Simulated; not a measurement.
# InSb: a line through a two-coordinate scan

How does the energy of InSb (P4/mmm, No. 123; 2 atoms in the cell) vary with normal strain along x, at normal strain along z = 0.00 %?

Program: an electronic-structure code. Level of theory: DFT LDA, scalar-relativistic, plane waves, PAW. These are calculated values, not measurements.

18 further runs of the same task are left out: 1 that didn't finish, 17 set aside as unsound or not needed.

**1. Starting point**

Symmetry: P4/mmm, No. 123, tetragonal system. Conventional cell: a = 3.008 Å, b = 3.008 Å, c = 6.033 Å, α = 90.00°, β = 90.00°, γ = 90.00°. In (site symmetry 4/mmm) has 4 In at 3.01 Å and 2 Sb at 3.02 Å as nearest neighbours. Sb (site symmetry 4/mmm) has 4 Sb at 3.01 Å and 2 In at 3.02 Å as nearest neighbours.

Structure file:

```cif
data_structure
_symmetry_space_group_name_H-M 'P4/mmm'
_symmetry_Int_Tables_number 123
_cell_length_a 3.0083
_cell_length_b 3.0083
_cell_length_c 6.0325
_cell_angle_alpha 90.000
_cell_angle_beta 90.000
_cell_angle_gamma 90.000
_cell_volume 54.59
loop_
_atom_site_label
_atom_site_type_symbol
_atom_site_symmetry_multiplicity
_atom_site_Wyckoff_symbol
_atom_site_fract_x
_atom_site_fract_y
_atom_site_fract_z
_atom_site_occupancy
In1 In 1 a 0.00000 0.00000 0.00000 1
Sb1 Sb 1 b 0.00000 0.00000 0.50000 1
```

It goes back to an entry of the Materials Project, which need not be the stable form.

This cell was relaxed beforehand with the same method: volume 27.30 Å³/atom, gap on the mesh none (metal).

**2. What is varied**

The energy is mapped over two homogeneous strains (x along [1 0 0], y along [0 1 0], z along [0 0 1] of the conventional cell).

- normal strain along x: 7 values from −4.00 to 4.00 %
- normal strain along z: 7 values from −4.00 to 4.00 %

Nothing else is relaxed (symmetry fixes all fractional coordinates). Energies count from the relaxed crystal. Points are written as (first, second).

**3. The run at (−4.00 %, 0.00 %)**

input.yaml

```yaml
crystal:
  lattice:
    - [2.8879534118, 0.0, 0.0]
    - [0.0, 3.008284804, 0.0]
    - [0.0, 0.0, 6.0325054265]
  atoms:
    - { symbol: In, position: [0.0, 0.0, 0.0] }
    - { symbol: Sb, position: [0.0, 0.0, 0.5] }
basis:
  ecutwfc: 420
kpoints:
  mp_grid: { grid: [14, 14, 8] }
hamiltonian:
  xc: lda
  pseudopotentials: { kind: paw, paw: { folder: soft_1 } }
scf:
  occupations: { method: gaussian, width: 0.15 }
output:
  forces: true
  stress: true
  eigenvalues: true
```

Run with:

```console
> dft run input.yaml --threads 1 --pin off --max-ram 2048MiB --backend cpu --events-out ev --progress --plain --runs-dir out
```

The session goes on with these runs: the other points of the line.

Q: Predict the outcome of this session. Wanted: for each run, normal strain along x; energy; slope; pressure.

As calculated:

```
normal strain along x (%)  step  energy (meV/atom)  slope (meV/atom per %)  pressure (GPa)
                    −4.00     3               15.1                    −8.5            2.69
                    −2.67     4                6.3                    −4.9            1.70
                    −1.33     5                1.5                    −2.3            0.80
                     0.00     –                0.0                     0.0           −0.01
                     1.33     6                1.5                     2.2           −0.73
                     2.67     –                5.9                     4.3           −1.37
                     4.00     7               12.9                     6.2           −1.92
```

Energies count from the relaxed crystal. Rows without a step come from runs not printed here or follow by symmetry. Slopes come from the forces (and the stress, where the cell changes), not from differences of energies.

In words: The lowest point of the line is at 0.00 %, 0.0 meV/atom from the zero. A fit to energies and slopes at the lowest point and its two neighbours puts the minimum at −0.020 %, with a curvature of about 1.7 meV/atom per %². Divided by the reference volume, that is a stiffness of about 99 GPa for this pattern of strain. The highest point computed, at −4.00 %, lies 15.1 meV/atom above the lowest. This is one cut through a surface in two coordinates; it holds the lowest point sampled, which need not be a minimum. The runs treat Sb without spin-orbit coupling.

Cost: 8 timed runs behind this (inputs of 2 atoms; 1 unconverged or failed) lasted 17 s to 15 min of wall time each (median 23 s), on one thread of Arm Neoverse V1. For example: LDA single point (5 runs), 17 to 24 s each; LDA cell relaxation, 86 s. The times give a sense of scale, and aren't a controlled comparison. The hosts were shared, so the times are rough. The program was a development build.
